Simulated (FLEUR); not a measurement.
# MnCo (Pm-3m) in FLEUR: a series of runs, part 2 of 2

FLEUR MaX-R8.1 (later development tree). The steps go on from the part before.

## Step 4: Single point, PBEsol, collinear spin, ferromagnetic start

This run uses another cell than the first one, of 10.46 Å³/atom, 0.900 times its volume.

The input, inp.xml:

```xml
<?xml version="1.0" encoding="UTF-8" standalone="no"?>
<fleurInput fleurInputVersion="0.39">
   <comment>
      MnCo                                                                                                
   </comment>
   <calculationSetup>
      <cutoffs Kmax="4.92" Gmax="15.3" GmaxXC="15.3" numbands="0"/>
      <scfLoop itmax="60" minDistance="0.00001" maxIterBroyd="15" imix="Anderson" alpha="0.05" precondParam="0.0" spinf="2.0" sdNocoIR="T"/>
      <coreElectrons ctail="T" frcor="F" kcrel="0" coretail_lmax="0"/>
      <xcFunctional name="PBEs" relativisticCorrections="F"/>
      <magnetism jspins="2"/>
      <soc l_soc="F" theta="0.0" phi="0.0" spav="F"/>
      <expertModes spex="0" secvar="F"/>
      <geometryOptimization l_f="F" forcealpha="1.0" forcemix="BFGS" epsdisp="0.00001" epsforce="0.00001"/>
      <ldaU l_linMix="F" mixParam="0.05" spinf="1.0"/>
   </calculationSetup>
   <cell>
      <bzIntegration valenceElectrons="32.0" mode="hist" fermiSmearingEnergy="0.00183747">
         <kPointListSelection listName="default-1"/>
         <!-- k-points included here -->
         <xi:include xmlns:xi="http://www.w3.org/2001/XInclude" href="kpts.xml"> </xi:include>
      </bzIntegration>
      <!-- symmetry operations included here -->
      <xi:include xmlns:xi="http://www.w3.org/2001/XInclude" href="sym.xml"> </xi:include>
      <bulkLattice scale="1.0">
         <bravaisMatrix>
            <row-1>    5.2064232001998505     0.0000000000000000     0.0000000000000000</row-1>
            <row-2>    0.0000000000000000     5.2064232001998505     0.0000000000000000</row-2>
            <row-3>    0.0000000000000000     0.0000000000000000     5.2064232001998505</row-3>
         </bravaisMatrix>
      </bulkLattice>
   </cell>
   <atomSpecies>
      <species name="Cobalt (Co2.000" element="Co" atomicNumber="27">
         <mtSphere radius="1.99" gridPoints="691" logIncrement="0.018"/>
         <atomicCutoffs lmax="8" lnonsphr="8"/>
         <electronConfig flipSpins="F">
            <coreConfig>(1s1/2) (2s1/2) (2p1/2) (2p3/2)</coreConfig>
            <valenceConfig>(3s1/2) (3p1/2) (3p3/2) (4s1/2) (3d3/2) (3d5/2)</valenceConfig>
            <stateOccupation state="(3d3/2)" spinUp="1.5" spinDown="1.3"/>
            <stateOccupation state="(3d5/2)" spinUp="3.0" spinDown="1.2"/>
         </electronConfig>
         <energyParameters s="4" p="4" d="3" f="4"/>
         <lo type="SCLO" l="0" n="3" eDeriv="0"/>
         <lo type="SCLO" l="1" n="3" eDeriv="0"/>
         <lo type="SCLO" l="1" n="3" eDeriv="1"/>
         <lo type="SCLO" l="2" n="3" eDeriv="2"/>
         <lo type="SCLO" l="3" n="4" eDeriv="2"/>
      </species>
      <species name="Manganese 4.001" element="Mn" atomicNumber="25">
         <mtSphere radius="1.99" gridPoints="691" logIncrement="0.017"/>
         <atomicCutoffs lmax="8" lnonsphr="8"/>
         <electronConfig flipSpins="F">
            <coreConfig>(1s1/2) (2s1/2) (2p1/2) (2p3/2)</coreConfig>
            <valenceConfig>(3s1/2) (3p1/2) (3p3/2) (4s1/2) (3d3/2) (3d5/2)</valenceConfig>
            <stateOccupation state="(3d3/2)" spinUp="1.5005" spinDown="0.4995"/>
            <stateOccupation state="(3d5/2)" spinUp="3.0" spinDown="0.0"/>
         </electronConfig>
         <energyParameters s="4" p="4" d="3" f="4"/>
         <lo type="SCLO" l="0" n="3" eDeriv="0"/>
         <lo type="SCLO" l="1" n="3" eDeriv="0"/>
         <lo type="SCLO" l="1" n="3" eDeriv="1"/>
         <lo type="SCLO" l="2" n="3" eDeriv="2"/>
         <lo type="SCLO" l="3" n="4" eDeriv="2"/>
      </species>
   </atomSpecies>
   <atomGroups>
      <atomGroup species="Cobalt (Co2.000">
         <relPos label="                   1">1.000/2.000 1.000/2.000 1.000/2.000</relPos>
         <force calculate="T" relaxXYZ="TTT"/>
      </atomGroup>
      <atomGroup species="Manganese 4.001">
         <relPos label="                   2">.0000000000 .0000000000 .0000000000</relPos>
         <force calculate="T" relaxXYZ="TTT"/>
      </atomGroup>
   </atomGroups>
   <output dos="F" band="F" slice="F">
      <checks vchk="F" cdinf="F"/>
      <bandDOS minEnergy="-.5*Htr" maxEnergy="0.5*Htr" sigma="0.015" storeEVData="T"/>
      <vacuumDOS vacdos="F" integ="F" star="F" nstars="0" locx1="0.0" locy1="0.0" locx2="0.0" locy2="0.0" nstm="0" tworkf="0.0"/>
      <unfoldingBand unfoldBand="F" supercellX="1" supercellY="1" supercellZ="1"/>
      <plotting iplot="0" polar="F">
         <plot TwoD="T" vec1="  1.0  0.0  0.0" vec2="  0.0  1.0  0.0" vec3="  0.0  0.0  1.0" zero="  0.0  0.0  0.0" file="plot"/>
      </plotting>
      <chargeDensitySlicing numkpt="0" minEigenval="0.0" maxEigenval="0.0" nnne="0" pallst="F"/>
      <specialOutput eonly="F"/>
      <moessbauerParams electricFieldGradient="T" isomerShift="T" coreHyperfine="T" valenceHyperfine="T"/>
      <magneticCircularDichroism mcd="F" energyLo="-10.0" energyUp="0.0"/>
   </output>
  <!-- We include the file relax.xml here to enable relaxations (see documentation) -->
  <xi:include xmlns:xi="http://www.w3.org/2001/XInclude" href="relax.xml"> <xi:fallback/> </xi:include>
</fleurInput>
```

The input, crystal.txt:

```
MnCo
&input cartesian=F /
2.7551205079  0.0000000000  0.0000000000
0.0000000000  2.7551205079  0.0000000000
0.0000000000  0.0000000000  2.7551205079
1.8897261246
1.0 1.0 1.0

2
27 0.5000000000  0.5000000000  0.5000000000 : 2.000
25 0.0000000000  0.0000000000  0.0000000000 : 4.001

&kpt div1=9 div2=9 div3=9 gamma=T /
```

Started as:

```bash
$ inpgen -f crystal.txt -profile fastHighL
$ # inp.xml edited to the form shown
$ fleur_MPI
```

Wall time 63 s (1 thread of Arm Neoverse V2, shared host); peak memory 0.06 GiB.

It converged, with:

```
Free energy                                           : -69383.8813 eV
Band gap on the k mesh                                : none (metal or under the smearing width)
Net moment                                            : 3.91 μB per cell
Site moments                                          : Co +1.31; Mn +2.51 μB
Valence electrons inside the program's atomic spheres : Co 15.32; Mn 12.99 (radii Co 1.99, Mn 1.99 bohr)
```

Levels at points of the mesh, in eV from the Fermi level:
Spin up:
| k point | band 15 | band 16 | band 17 | band 18 | band 19 | band 20 | band 21 | band 22 |
| --- | --- | --- | --- | --- | --- | --- | --- | --- |
| (0.00, 0.00, 0.00) | -1.11 | -1.11 | 0.34 | 0.34 | 0.34 | 10.07 | 10.07 | 10.07 |
Spin down:
```csv
k point,band 12,band 13,band 14,band 15,band 16,band 17
"(0.00, 0.00, 0.00)",-1.23,-1.23,-1.23,1.32,1.32,2.48
```

Core levels (eV from the Fermi level):
```tsv
atom	levels
1 Co	1s1/2 -7576.7, 2s1/2 -891.1, 2p1/2 -772.3, 2p3/2 -757.5
2 Mn	1s1/2 -6414.4, 2s1/2 -736.7, 2p1/2 -630.1, 2p3/2 -619.7
```

## Step 5: Single point, PBEsol, collinear spin, ferromagnetic start

This run uses another cell than the first one, of 9.88 Å³/atom, 0.850 times its volume.

inp.xml, as its differences from that of step 4:

```diff
@@ -26,5 +26,5 @@
          <bravaisMatrix>
-            <row-1>    5.2064232001998505     0.0000000000000000     0.0000000000000000</row-1>
-            <row-2>    0.0000000000000000     5.2064232001998505     0.0000000000000000</row-2>
-            <row-3>    0.0000000000000000     0.0000000000000000     5.2064232001998505</row-3>
+            <row-1>    5.1081652532815323     0.0000000000000000     0.0000000000000000</row-1>
+            <row-2>    0.0000000000000000     5.1081652532815323     0.0000000000000000</row-2>
+            <row-3>    0.0000000000000000     0.0000000000000000     5.1081652532815323</row-3>
          </bravaisMatrix>
@@ -34,3 +34,3 @@
       <species name="Cobalt (Co2.000" element="Co" atomicNumber="27">
-         <mtSphere radius="1.99" gridPoints="691" logIncrement="0.018"/>
+         <mtSphere radius="1.99" gridPoints="677" logIncrement="0.018"/>
          <atomicCutoffs lmax="8" lnonsphr="8"/>
@@ -50,3 +50,3 @@
       <species name="Manganese 4.001" element="Mn" atomicNumber="25">
-         <mtSphere radius="1.99" gridPoints="691" logIncrement="0.017"/>
+         <mtSphere radius="1.99" gridPoints="677" logIncrement="0.018"/>
          <atomicCutoffs lmax="8" lnonsphr="8"/>
```

The input, crystal.txt:

```
MnCo
&input cartesian=F /
2.7031246416  0.0000000000  0.0000000000
0.0000000000  2.7031246416  0.0000000000
0.0000000000  0.0000000000  2.7031246416
1.8897261246
1.0 1.0 1.0

2
27 0.5000000000  0.5000000000  0.5000000000 : 2.000
25 0.0000000000  0.0000000000  0.0000000000 : 4.001

&kpt div1=9 div2=9 div3=9 gamma=T /
```

Started as:

```bash
$ inpgen -f crystal.txt -profile fastHighL
$ # inp.xml edited to the form shown
$ fleur_MPI
```

Wall time 61 s (1 thread of Arm Neoverse V2, shared host); peak memory 0.06 GiB.

It converged, with:

| Quantity | Value |
| --- | --- |
| Free energy | -69383.7094 eV |
| Band gap on the k mesh | none (metal or under the smearing width) |
| Net moment | 3.82 μB per cell |
| Site moments | Co +1.33; Mn +2.40 μB |
| Valence electrons inside the program's atomic spheres | Co 15.38; Mn 13.06 (radii Co 1.99, Mn 1.99 bohr) |

Levels at points of the mesh, in eV from the Fermi level:
Spin up:
| k point | band 15 | band 16 | band 17 | band 18 | band 19 | band 20 | band 21 | band 22 |
| --- | --- | --- | --- | --- | --- | --- | --- | --- |
| (0.00, 0.00, 0.00) | -1.17 | -1.17 | 0.39 | 0.39 | 0.39 | 10.44 | 10.44 | 10.44 |
Spin down:
| k point | band 11 | band 12 | band 13 | band 14 | band 15 | band 16 | band 17 | band 18 |
| --- | --- | --- | --- | --- | --- | --- | --- | --- |
| (0.00, 0.00, 0.00) | -4.49 | -1.47 | -1.47 | -1.47 | 1.20 | 1.20 | 2.47 | 2.47 |

Core levels (eV from the Fermi level):
```csv
atom,levels
1 Co,"1s1/2 -7576.8, 2s1/2 -891.2, 2p1/2 -772.4, 2p3/2 -757.7"
2 Mn,"1s1/2 -6414.4, 2s1/2 -736.7, 2p1/2 -630.2, 2p3/2 -619.8"
```

## Step 6: Single point, PBEsol, collinear spin, ferromagnetic start

This run uses another cell than the first one, of 9.29 Å³/atom, 0.800 times its volume.

inp.xml, as its differences from that of step 5:

```diff
@@ -26,5 +26,5 @@
          <bravaisMatrix>
-            <row-1>    5.1081652532815323     0.0000000000000000     0.0000000000000000</row-1>
-            <row-2>    0.0000000000000000     5.1081652532815323     0.0000000000000000</row-2>
-            <row-3>    0.0000000000000000     0.0000000000000000     5.1081652532815323</row-3>
+            <row-1>    5.0059744155336547     0.0000000000000000     0.0000000000000000</row-1>
+            <row-2>    0.0000000000000000     5.0059744155336547     0.0000000000000000</row-2>
+            <row-3>    0.0000000000000000     0.0000000000000000     5.0059744155336547</row-3>
          </bravaisMatrix>
@@ -34,3 +34,3 @@
       <species name="Cobalt (Co2.000" element="Co" atomicNumber="27">
-         <mtSphere radius="1.99" gridPoints="677" logIncrement="0.018"/>
+         <mtSphere radius="1.99" gridPoints="665" logIncrement="0.018"/>
          <atomicCutoffs lmax="8" lnonsphr="8"/>
@@ -50,3 +50,3 @@
       <species name="Manganese 4.001" element="Mn" atomicNumber="25">
-         <mtSphere radius="1.99" gridPoints="677" logIncrement="0.018"/>
+         <mtSphere radius="1.99" gridPoints="665" logIncrement="0.018"/>
          <atomicCutoffs lmax="8" lnonsphr="8"/>
```

The input, crystal.txt:

```
MnCo
&input cartesian=F /
2.6490475791  0.0000000000  0.0000000000
0.0000000000  2.6490475791  0.0000000000
0.0000000000  0.0000000000  2.6490475791
1.8897261246
1.0 1.0 1.0

2
27 0.5000000000  0.5000000000  0.5000000000 : 2.000
25 0.0000000000  0.0000000000  0.0000000000 : 4.001

&kpt div1=9 div2=9 div3=9 gamma=T /
```

Potentials or basis: all-electron, FLAPW.

Started as:

```bash
$ inpgen -f crystal.txt -profile fastHighL
$ # inp.xml edited to the form shown
$ fleur_MPI
```

It took 64 s on 1 thread of Arm Neoverse V2, shared host; peak memory 0.06 GiB.

The run converged. Its results:

* Free energy: -69383.3807 eV
* Band gap on the k mesh: none (metal or under the smearing width)
* Net moment: 3.64 μB per cell
* Site moments: Co +1.33; Mn +2.22 μB
* Valence electrons inside the program's atomic spheres: Co 15.45; Mn 13.14 (radii Co 1.99, Mn 1.99 bohr)

Levels at points of the mesh, in eV from the Fermi level:
Spin up:
| k point | band 16 | band 17 | band 18 | band 19 | band 20 | band 21 |
| --- | --- | --- | --- | --- | --- | --- |
| (0.00, 0.00, 0.00) | -1.22 | 0.47 | 0.47 | 0.47 | 10.88 | 10.88 |
Spin down:
```csv
k point,band 12,band 13,band 14,band 15,band 16,band 17
"(0.00, 0.00, 0.00)",-1.76,-1.76,-1.76,1.04,1.04,2.43
```

Core levels (eV from the Fermi level):
| atom | levels |
| --- | --- |
| 1 Co | 1s1/2 -7577.0, 2s1/2 -891.4, 2p1/2 -772.6, 2p3/2 -757.8 |
| 2 Mn | 1s1/2 -6414.5, 2s1/2 -736.8, 2p1/2 -630.2, 2p3/2 -619.8 |

## Step 7: Overview

```csv
cell,lmax,lnonsphr,gap on the mesh (eV),moment (μB)
"Pm-3m, 11.62 Å³/atom","Co 9, Mn 9","Co 9, Mn 9",none,4.02
"Pm-3m, 11.04 Å³/atom","Co 9, Mn 9","Co 9, Mn 9",none,3.97
"Pm-3m, 10.46 Å³/atom","Co 8, Mn 8","Co 8, Mn 8",none,3.91
"Pm-3m, 9.88 Å³/atom","Co 8, Mn 8","Co 8, Mn 8",none,3.82
"Pm-3m, 9.29 Å³/atom","Co 8, Mn 8","Co 8, Mn 8",none,3.64
```

Alike in all rows: task single point; level PBEsol; potentials or basis all-electron, FLAPW; spin collinear, ferromagnetic start; k mesh 9 × 9 × 9; smearing fermi-dirac 0.05 eV; kmax 4.92 1/bohr.

Every run on the cell as given and a fine mesh finds a metal.

Compare energies only between runs with the same functional and basis.
